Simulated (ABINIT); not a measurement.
# PbO (Litharge) (P4/nmm) in ABINIT: a series of runs

Runs on PbO (Litharge). Level: LDA. Tasks: single point.

Program: ABINIT 10.8.3 (patched build). These are calculated values, not measurements. Logs are shortened: lines on timing, memory, paths and dates and some standing lists are left out, and cuts for length are marked. The log counts tension as positive stress, the text compression.

## 1. Starting point

The structure is tetragonal, space group P4/nmm (No. 129). Conventional cell: a = 3.990 Å, b = 3.990 Å, c = 5.010 Å, α = 90.00°, β = 90.00°, γ = 90.00°. Around Pb (site symmetry 4mm) lie 4 O at 2.33 Å. Around O (site symmetry -4m2) lie 4 Pb at 2.33 Å.

## 2. Single point, LDA

run.abi

```
# Pseudopotentials
pp_dirpath "./"
pseudos "Pb.LDA_PW-JTH.xml, O.LDA_PW-JTH.xml"

# Structure
acell 3.99 3.99 5.01 Angstrom
rprim
     1.0000000000     0.0000000000     0.0000000000
     0.0000000000     1.0000000000     0.0000000000
     0.0000000000     0.0000000000     1.0000000000
ntypat 2
znucl 82 8
natom 4
typat 1 1 2 2
xred
     0.5000000000     0.0000000000     0.7600000000
     0.0000000000     0.5000000000     0.2400000000
     0.5000000000     0.5000000000     0.0000000000
     0.0000000000     0.0000000000     0.0000000000

# Plane-wave basis
ecut 19.0
pawecutdg 38.0

# k points
kptopt 1
ngkpt 5 5 4
nshiftk 1
shiftk 0.0 0.0 0.0

# Exchange and correlation
ixc 7

# Bands and occupations
nband 24
occopt 3
tsmear 0.05 eV

# SCF cycle
nstep 100
tolvrs 1.0e-9

# Output
iomode 3
prtwf 0
prtden 0
prteig 0
prtebands 0
enunit 1
```

Potentials or basis: JTH PAW LDA v2.0.

On the command line:

```bash
mpirun --bind-to none -np 4 abinit run.abi > log 2>&1
```

run.abo:

```text
.Version 10.8.3 of ABINIT
 Symmetries : space group P4/n m m (#129); Bravais tP (primitive tetrag.)
================================================================================
 Values of the parameters that define the memory need of the present run
     intxc =       0    ionmov =       0      iscf =      17    lmnmax =      18
     lnmax =       6     mgfft =      40  mpssoang =       3    mqgrid =    3001
     natom =       4  nloc_mem =       2    nspden =       1   nspinor =       1
    nsppol =       1      nsym =      16    n1xccc =       1    ntypat =       2
    occopt =       3   xclevel =       1
       mpw =        2152          nfft =       36000          nkpt =          18
Pmy_natom=         1
 PAW method is used; the additional fine FFT grid is defined by:
   mgfftf=        54    nfftf =    109350
================================================================================
================================================================================

--------------------------------------------------------------------------------
------------- Echo of variables that govern the present computation ------------
--------------------------------------------------------------------------------
 -outvars: echo values of preprocessed input variables --------
            acell      7.5400072424E+00  7.5400072424E+00  9.4675278908E+00 Bohr
              amu      2.07200000E+02  1.59994000E+01
             ecut      1.90000000E+01 Hartree
           enunit           1
              ixc           7
         kptrlatt        5    0    0      0    5    0      0    0    4
          kptrlen      3.77000362E+01
            natom           4
            nband          24
            ngfft          30      30      40
          ngfftdg          45      45      54
             nkpt          18
            nstep         100
             nsym          16
           ntypat           2
           occopt           3
        pawecutdg      3.80000000E+01 Hartree
           prtden           0
        prtebands           0
           prteig           0
            prtwf           0
          spgroup         129
           tolvrs      1.00000000E-09
           tsmear      1.83746611E-03 Hartree
            typat      1  1  2  2
           useylm           1
           xangst      1.9950000000E+00  0.0000000000E+00  3.8076000000E+00
                       0.0000000000E+00  1.9950000000E+00  1.2024000000E+00
                       1.9950000000E+00  1.9950000000E+00  0.0000000000E+00
                       0.0000000000E+00  0.0000000000E+00  0.0000000000E+00
            xcart      3.7700036212E+00  0.0000000000E+00  7.1953211970E+00
                       0.0000000000E+00  3.7700036212E+00  2.2722066938E+00
                       3.7700036212E+00  3.7700036212E+00  0.0000000000E+00
                       0.0000000000E+00  0.0000000000E+00  0.0000000000E+00
             xred      5.0000000000E-01  0.0000000000E+00  7.6000000000E-01
                       0.0000000000E+00  5.0000000000E-01  2.4000000000E-01
                       5.0000000000E-01  5.0000000000E-01  0.0000000000E+00
                       0.0000000000E+00  0.0000000000E+00  0.0000000000E+00
            znucl       82.00000    8.00000

================================================================================

 chkinp: Checking input parameters for consistency.

================================================================================
== DATASET  1 ==================================================================

--- !DatasetInfo
iteration_state: {dtset: 1, }
dimensions: {natom: 4, nkpt: 18, mband: 24, nsppol: 1, nspinor: 1, nspden: 1, mpw: 2152, }
cutoff_energies: {ecut:  19.0, pawecutdg:  38.0, }
electrons: {nelect:   4.00000000E+01, charge:   0.00000000E+00, occopt:   3.00000000E+00, tsmear:   1.83746611E-03, }
meta: {optdriver: 0, ionmov: 0, optcell: 0, iscf: 17, paral_kgb: 0, }
...

 Exchange-correlation functional for the present dataset will be:
  LDA: Perdew-Wang 92 LSD fit to Ceperley-Alder data - ixc=7
  J.P.Perdew and Y.Wang, PRB 45, 13244 (1992)

 Real(R)+Recip(G) space primitive vectors, cartesian coordinates (Bohr,Bohr^-1):
 R(1)=  7.5400072  0.0000000  0.0000000  G(1)=  0.1326259  0.0000000  0.0000000
 R(2)=  0.0000000  7.5400072  0.0000000  G(2)=  0.0000000  0.1326259  0.0000000
 R(3)=  0.0000000  0.0000000  9.4675279  G(3)=  0.0000000  0.0000000  0.1056242
 Unit cell volume ucvol=  5.3824514E+02 bohr^3
 Angles (23,13,12)=  9.00000000E+01  9.00000000E+01  9.00000000E+01 degrees

 Coarse grid specifications (used for wave-functions):

 getcut: wavevector=  0.0000  0.0000  0.0000  ngfft=  30  30  40
         ecut(hartree)=     19.000   => boxcut(ratio)=   2.02772

 Fine grid specifications (used for densities):

 getcut: wavevector=  0.0000  0.0000  0.0000  ngfft=  45  45  54
         ecut(hartree)=     38.000   => boxcut(ratio)=   2.05542

--- Pseudopotential description ------------------------------------------------
- pspini: atom type   1  psp file is ./Pb.LDA_PW-JTH.xml
 Pseudopotential format is: paw10
 basis_size (lnmax)=  6 (lmn_size= 18), orbitals=   0   0   1   1   2   2
 Spheres core radius: rc_sph= 2.40264019
 Shapefunction is BESSEL type: shapef(r,l)=aa(1,l)*jl(q(1,l)*r)+aa(2,l)*jl(q(2,l)*r)
 Radius for shape functions =  2.00872932
 Compensation charge density is not taken into account in XC energy/potential

- pspini: atom type   2  psp file is ./O.LDA_PW-JTH.xml
 Pseudopotential format is: paw10
 basis_size (lnmax)=  4 (lmn_size=  8), orbitals=   0   0   1   1
 Spheres core radius: rc_sph= 1.41465230
 Shapefunction is SIN type: shapef(r)=[sin(pi*r/rshp)/(pi*r/rshp)]**2
 Radius for shape functions =  1.20231231
 Compensation charge density is not taken into account in XC energy/potential

   2.12584973E+03                                ecore*ucvol(ha*bohr**3)
--------------------------------------------------------------------------------

================================================================================

--- !BeginCycle
iteration_state: {dtset: 1, }
solver: {iscf: 17, nstep: 100, nline: 4, wfoptalg: 10, }
tolerances: {tolvrs: 1.00E-09, }
...

     iter   Etot(hartree)      deltaE(h)  residm     nres2
 ETOT  1  -151.57981587718    -1.516E+02 4.221E+00 3.850E+01
 ETOT  2  -155.93131037323    -4.351E+00 2.606E-01 2.577E+02
 ETOT  3  -155.33834999586     5.930E-01 9.499E-02 1.335E+02
 ETOT  4  -155.59180841388    -2.535E-01 3.345E-02 1.597E+02
 ETOT  5  -155.84854421692    -2.567E-01 1.232E-02 2.212E+02
 ETOT  6  -154.85124918326     9.973E-01 4.896E-01 6.305E+00
 ETOT  7  -155.22586750004    -3.746E-01 7.320E-02 7.675E+01
 ETOT  8  -155.20475810508     2.111E-02 3.603E-02 5.871E+01
 ETOT  9  -155.19628551262     8.473E-03 5.502E-03 5.443E+01
 ETOT 10  -155.20713265892    -1.085E-02 5.531E-03 5.640E+01
 ETOT 11  -155.11264264964     9.449E-02 2.321E-02 1.166E+01
 ETOT 12  -155.13524601810    -2.260E-02 8.756E-02 1.788E+01
 ETOT 13  -155.11411215923     2.113E-02 1.513E-01 2.467E+01
 ETOT 14  -155.09460057032     1.951E-02 9.709E-03 3.509E+00
 ETOT 15  -155.09386606689     7.345E-04 3.761E-03 1.295E-01
 ETOT 16  -155.09508725129    -1.221E-03 6.463E-04 2.532E-01
 ETOT 17  -155.09464168018     4.456E-04 1.787E-03 3.214E-01
 ETOT 18  -155.09405753240     5.841E-04 1.505E-03 2.240E-01
 ETOT 19  -155.09374123191     3.163E-04 1.032E-03 6.716E-02
 ETOT 20  -155.09363957447     1.017E-04 9.363E-04 5.397E-03
 ETOT 21  -155.09364441394    -4.839E-06 5.457E-04 9.582E-04
 ETOT 22  -155.09364287505     1.539E-06 8.367E-04 1.149E-04
 ETOT 23  -155.09364276526     1.098E-07 2.044E-04 5.611E-06
 ETOT 24  -155.09364280038    -3.512E-08 9.909E-04 6.765E-07
 ETOT 25  -155.09364280673    -6.356E-09 5.853E-05 7.763E-08
 ETOT 26  -155.09364280846    -1.729E-09 1.092E-03 4.804E-08
 ETOT 27  -155.09364280944    -9.760E-10 3.521E-05 9.505E-09
 ETOT 28  -155.09364280946    -2.058E-11 1.089E-03 5.450E-10

 At SCF step   28       nres2   =  5.45E-10 < tolvrs=  1.00E-09 =>converged.

 Cartesian components of stress tensor (hartree/bohr^3)
  sigma(1 1)=  1.64169662E-04  sigma(3 2)=  0.00000000E+00
  sigma(2 2)=  1.64169662E-04  sigma(3 1)=  0.00000000E+00
  sigma(3 3)=  1.55067582E-04  sigma(2 1)=  0.00000000E+00

--- !ResultsGS
iteration_state: {dtset: 1, }
comment   : Summary of ground state results
lattice_vectors:
- [  7.5400072,   0.0000000,   0.0000000, ]
- [  0.0000000,   7.5400072,   0.0000000, ]
- [  0.0000000,   0.0000000,   9.4675279, ]
lattice_lengths: [   7.54001,    7.54001,    9.46753, ]
lattice_angles: [ 90.000,  90.000,  90.000, ] # degrees, (23, 13, 12)
lattice_volume:   5.3824514E+02
convergence: {deltae: -2.058E-11, res2:  5.450E-10, residm:  1.089E-03, diffor: null, }
etotal    :  -1.55093643E+02
entropy   :   0.00000000E+00
fermie    :   2.11162679E-01
cartesian_stress_tensor: # hartree/bohr^3
- [  1.64169662E-04,   0.00000000E+00,   0.00000000E+00, ]
- [  0.00000000E+00,   1.64169662E-04,   0.00000000E+00, ]
- [  0.00000000E+00,   0.00000000E+00,   1.55067582E-04, ]
pressure_GPa:  -4.7408E+00
xred      :
- [  5.0000E-01,   0.0000E+00,   7.6000E-01, Pb]
- [  0.0000E+00,   5.0000E-01,   2.4000E-01, Pb]
- [  5.0000E-01,   5.0000E-01,   0.0000E+00,  O]
- [  0.0000E+00,   0.0000E+00,   0.0000E+00,  O]
cartesian_forces: # hartree/bohr
- [ -0.00000000E+00,  -0.00000000E+00,   1.12523181E-02, ]
- [ -0.00000000E+00,  -0.00000000E+00,  -1.12523181E-02, ]
- [ -0.00000000E+00,  -0.00000000E+00,   1.33316475E-30, ]
- [ -0.00000000E+00,  -0.00000000E+00,   6.66582377E-31, ]
force_length_stats: {min:   6.66582377E-31, max:   1.12523181E-02, mean:   5.62615907E-03, }
...

 Integrated electronic density in atomic spheres:
 ------------------------------------------------
 Atom  Sphere_radius  Integrated_density
    1        2.40264         11.35602099
    2        2.40264         11.35602099
    3        1.41465          4.44535911
    4        1.41465          4.48786895

================================================================================

 ----iterations are completed or convergence reached----

 Mean square residual over all n,k,spin=   25.941E-07; max=  10.893E-04
 reduced coordinates (array xred) for    4 atoms
       0.500000000000      0.000000000000      0.760000000000
       0.000000000000      0.500000000000      0.240000000000
       0.500000000000      0.500000000000      0.000000000000
       0.000000000000      0.000000000000      0.000000000000
 rms dE/dt=  4.3491E-02; max dE/dt=  1.0653E-01; dE/dt below (all hartree)
    1       0.000000000000      0.000000000000     -0.106531635790
    2       0.000000000000      0.000000000000      0.106531635790
    3       0.000000000000      0.000000000000     -0.000000000000
    4       0.000000000000      0.000000000000     -0.000000000000

 cartesian coordinates (angstrom) at end:
    1      1.99500000000000     0.00000000000000     3.80760000000000
    2      0.00000000000000     1.99500000000000     1.20240000000000
    3      1.99500000000000     1.99500000000000     0.00000000000000
    4      0.00000000000000     0.00000000000000     0.00000000000000

 cartesian forces (hartree/bohr) at end:
    1     -0.00000000000000    -0.00000000000000     0.01125231813612
    2     -0.00000000000000    -0.00000000000000    -0.01125231813612
    3     -0.00000000000000    -0.00000000000000     0.00000000000000
    4     -0.00000000000000    -0.00000000000000     0.00000000000000
 frms,max,avg= 4.5937396E-03 1.1252318E-02   0.000E+00  0.000E+00  0.000E+00 h/b

 cartesian forces (eV/Angstrom) at end:
    1     -0.00000000000000    -0.00000000000000     0.57861746285293
    2     -0.00000000000000    -0.00000000000000    -0.57861746285293
    3     -0.00000000000000    -0.00000000000000     0.00000000000000
    4     -0.00000000000000    -0.00000000000000     0.00000000000000
 frms,max,avg= 2.3621959E-01 5.7861746E-01   0.000E+00  0.000E+00  0.000E+00 e/A
 length scales=  7.540007242372  7.540007242372  9.467527890798 bohr
              =  3.990000000000  3.990000000000  5.010000000000 angstroms
 Fermi (or HOMO) energy (eV) =   5.74603   Average Vxc (eV)=  -9.61178
 Eigenvalues (   eV  ) for nkpt=  18  k points:
 kpt#   1, nband= 24, wtk=  0.01000, kpt=  0.0000  0.0000  0.0000 (reduced coord)
 -13.03166  -12.52234  -10.88702  -10.88702  -10.82866  -10.80908  -10.73337  -10.66243
 -10.65841  -10.65841  -10.63216   -9.20633   -2.23952   -1.76440    0.79285    0.79285
   3.36095    3.41826    3.41826    4.95749    7.30773   10.41763   10.49575   10.49575
 prteigrs : prtvol=0 or 1, do not print more k-points.

--- !EnergyTerms
iteration_state     : {dtset: 1, }
comment             : Components of total free energy in Hartree
kinetic             :  2.51024910980318E+01
hartree             :  5.03367427128201E+01
xc                  : -1.07783781948722E+01
Ewald energy        : -1.13569001533057E+02
psp_core            :  3.94959390453100E+00
local_psp           : -1.57166550936178E+02
PAW spherical_terms :  4.70314624526879E+01
internal            : -1.55093640496037E+02
'-kT*entropy'       : -4.19639654235554E-10
total_energy        : -1.55093640496456E+02
total_energy_eV     : -4.22031295584439E+03
...

--- !EnergyTermsDC
iteration_state     : {dtset: 1, }
comment             : '"Double-counting" decomposition of free energy'
band_energy         : -8.84038284704312E+00
Ewald energy        : -1.13569001533057E+02
psp_core            :  3.94959390453100E+00
xc_dc               : -4.81480477450787E+01
PAW spherical_terms :  1.15141954116087E+01
internal            : -1.55093642809039E+02
'-kT*entropy'       : -4.19639654235554E-10
total_energy_dc     : -1.55093642809459E+02
total_energy_dc_eV  : -4.22031301878440E+03
...

--- !EnergyTermsWithPAWCore
iteration_state     : {dtset: 1, }
comment             : 'Components of total free energy, including PAW core contributions'
Total energy        : -4.18913290584362E+04
Total energy DC     : -4.18913290607492E+04
Total energy (eV)   : -1.13992113536659E+06
Total energy DC (eV): -1.13992113542953E+06
...

 Cartesian components of stress tensor (hartree/bohr^3)
  sigma(1 1)=  1.64169662E-04  sigma(3 2)=  0.00000000E+00
  sigma(2 2)=  1.64169662E-04  sigma(3 1)=  0.00000000E+00
  sigma(3 3)=  1.55067582E-04  sigma(2 1)=  0.00000000E+00

-Cartesian components of stress tensor (GPa)         [Pressure= -4.7408E+00 GPa]
- sigma(1 1)=  4.83003820E+00  sigma(3 2)=  0.00000000E+00
- sigma(2 2)=  4.83003820E+00  sigma(3 1)=  0.00000000E+00
- sigma(3 3)=  4.56224577E+00  sigma(2 1)=  0.00000000E+00

== END DATASET(S) ==============================================================
================================================================================

 -outvars: echo values of variables after computation  --------
            acell      7.5400072424E+00  7.5400072424E+00  9.4675278908E+00 Bohr
           etotal     -1.5509364281E+02
            fcart     -0.0000000000E+00 -0.0000000000E+00  1.1252318136E-02
                      -0.0000000000E+00 -0.0000000000E+00 -1.1252318136E-02
                      -0.0000000000E+00 -0.0000000000E+00  1.3331647532E-30
                      -0.0000000000E+00 -0.0000000000E+00  6.6658237658E-31
           strten      1.6416966169E-04  1.6416966169E-04  1.5506758179E-04
                       0.0000000000E+00  0.0000000000E+00  0.0000000000E+00
           xangst      1.9950000000E+00  0.0000000000E+00  3.8076000000E+00
                       0.0000000000E+00  1.9950000000E+00  1.2024000000E+00
                       1.9950000000E+00  1.9950000000E+00  0.0000000000E+00
                       0.0000000000E+00  0.0000000000E+00  0.0000000000E+00
             xred      5.0000000000E-01  0.0000000000E+00  7.6000000000E-01
                       0.0000000000E+00  5.0000000000E-01  2.4000000000E-01
                       5.0000000000E-01  5.0000000000E-01  0.0000000000E+00
                       0.0000000000E+00  0.0000000000E+00  0.0000000000E+00
 Calculation completed.
```

Wall time 13 s (4 MPI ranks of Intel Xeon 6975P-C (Granite Rapids), shared host); peak memory 0.36 GiB.

What came out:

| Property | Result |
| --- | --- |
| Free energy | -4220.3130 eV |
| Largest force | 0.579 eV/Å |
| Band gap on the k mesh | 1.61 eV, indirect (least direct gap 2.31 eV) |
| Valence electrons inside the program's atomic spheres | Pb 11.36; O 4.45, 4.49 |

Forces in eV/Å, atoms in the order of the input:
```
Pb   0.000  0.000  0.579
Pb   0.000  0.000 -0.579
O    0.000  0.000  0.000
O    0.000  0.000  0.000
```

Caveat: the cutoff is too short for stress, so the log's stress isn't used; spin-orbit coupling is left out, which as a rule narrows the gap of such compounds by several tenths of an eV; an odd mesh through Γ misses points on the zone boundary, where band edges often lie.

## 3. Single point, LDA

run.abi: that of step 2 with these lines changed.

```diff
@@ -2,3 +2,3 @@
 pp_dirpath "./"
-pseudos "Pb.LDA_PW-JTH.xml, O.LDA_PW-JTH.xml"
+pseudos "Pb.LDA_PW-JTH_sp.xml, O.LDA_PW-JTH.xml"
 
@@ -14,6 +14,6 @@
 typat 1 1 2 2
-xred
-     0.5000000000     0.0000000000     0.7600000000
-     0.0000000000     0.5000000000     0.2400000000
-     0.5000000000     0.5000000000     0.0000000000
+xcart
+     3.7700036186     0.0000000000     7.1953211921
+     0.0000000000     3.7700036186     2.2722066923
+     3.7700036186     3.7700036186     0.0000000000
      0.0000000000     0.0000000000     0.0000000000
@@ -34,3 +34,3 @@
 # Bands and occupations
-nband 24
+nband 14
 occopt 3
@@ -48,2 +48,2 @@
 prtebands 0
-enunit 1
+prtvol 2
```

Potentials or basis: JTH PAW LDA v2.0 sp.

On the command line:

```bash
abinit run.abi > log 2>&1
```

Wall time 23 s (1 thread of Arm Neoverse V1, shared host); peak memory 0.11 GiB.

Results (log left out):

```yaml
Free_energy: -1084.2877 eV
Pressure: -1.6 GPa
Largest_force: 0.255 eV/Å
Band_gap_on_the_k_mesh: 1.56 eV, indirect (least direct gap 2.23 eV)
Valence_electrons_inside_the_program's_atomic_spheres: Pb 2.82; O 4.45, 4.49
```

Forces in eV/Å, atoms in the order of the input:
```
Pb   0.000  0.000  0.255
Pb   0.000  0.000 -0.255
O    0.000  0.000  0.000
O    0.000  0.000  0.000
```

Stress tensor (GPa, compression positive):
```
-1.33  0.00  0.00
 0.00 -1.33  0.00
 0.00  0.00 -2.18
```

Levels at points of the mesh, in eV from the valence-band top:
| k point | band 7 | band 8 | band 9 | band 10 | band 11 | band 12 | band 13 | band 14 |
| --- | --- | --- | --- | --- | --- | --- | --- | --- |
| (0.00, 0.00, 0.00) | -1.61 | -1.46 | -1.46 | 0.00 | 2.30 | 5.40 | 5.47 | 5.47 |
| (0.00, 0.00, 0.50) | -1.66 | -1.49 | -1.49 | -0.85 | 1.83 | 3.87 | 3.87 | 4.20 |

Caveat: spin-orbit coupling is left out, which as a rule narrows the gap of such compounds by several tenths of an eV; this set keeps more shells in the core, which shifts pressures and gaps; an odd mesh through Γ misses points on the zone boundary, where band edges often lie. Expect the measured gap to be larger: semilocal functionals such as LDA lack the derivative discontinuity.
